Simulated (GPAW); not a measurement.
Crystal: TiW.

```xyz
2
Lattice="1.5937 -2.2546 0.0000 1.5937 2.2546 0.0000 0.0000 0.0000 4.4681" Properties=species:S:1:pos:R:3 pbc="T T T"
W     1.5937    0.0000    2.2341
Ti    0.0000    0.0000    0.0000
```

The cell comes from a database or a generator and needn't be the stable form of this composition.

| Quantity | Value |
| --- | --- |
| Program | GPAW 26.7.0 |
| Task | relaxation of cell and atoms |
| Functional | PBEsol |
| Dispersion | D3(BJ) |
| Potentials or basis | PAW data sets generated in the run's folder for this functional |
| Cutoff | 600 eV |
| Basis | pw |
| k mesh | 7 × 7 × 5 |
| Occupations | fermi-dirac, width 0.05 eV |
| Spin | no spin polarisation |

At the start: pressure -12.2 GPa; volume 16.06 Å³/atom.

**Question.** How do energy, volume and symmetry change on relaxing?

**Answer.** Over 8 steps the energy falls by 36.9 meV/atom and the volume is 15.07 Å³/atom (-6.1 %); space group Cmmm (No. 65, to 0.05 Å).

The path:
```
step  energy change (eV)  largest force (eV/Å)  pressure (GPa)  volume (Å³)
   1              0.0000                0.0000          -12.16        32.11
   2             -0.0485                0.0000           -7.31        31.28
   3             -0.0711                0.0000            0.42        30.14
   4             -0.0716                0.0000            0.03        30.19
   5             -0.0723                0.0000           -0.46        30.25
   6             -0.0728                0.0000           -0.51        30.23
   7             -0.0733                0.0000           -0.19        30.18
   8             -0.0738                0.0000            0.03        30.14
```

Final structure:
```
CELL_PARAMETERS angstrom
1.53605 -2.23865 0.00000
1.53605 2.23865 0.00000
0.00000 0.00000 4.38238
ATOMIC_POSITIONS crystal
W 0.50000 0.50000 0.50000
Ti 0.00000 0.00000 0.00000
```

Caveat: the real-space grid changes only in steps as the cell moves; pairwise dispersion overbinds metals, which lowers pressure and volume.

Cost: the PBEsol+D3(BJ) cell relaxation behind this (2 atoms in its input) took 2.1 min (wall time) on one thread of Arm Neoverse V2. The host was shared with other jobs, which can slow a run.
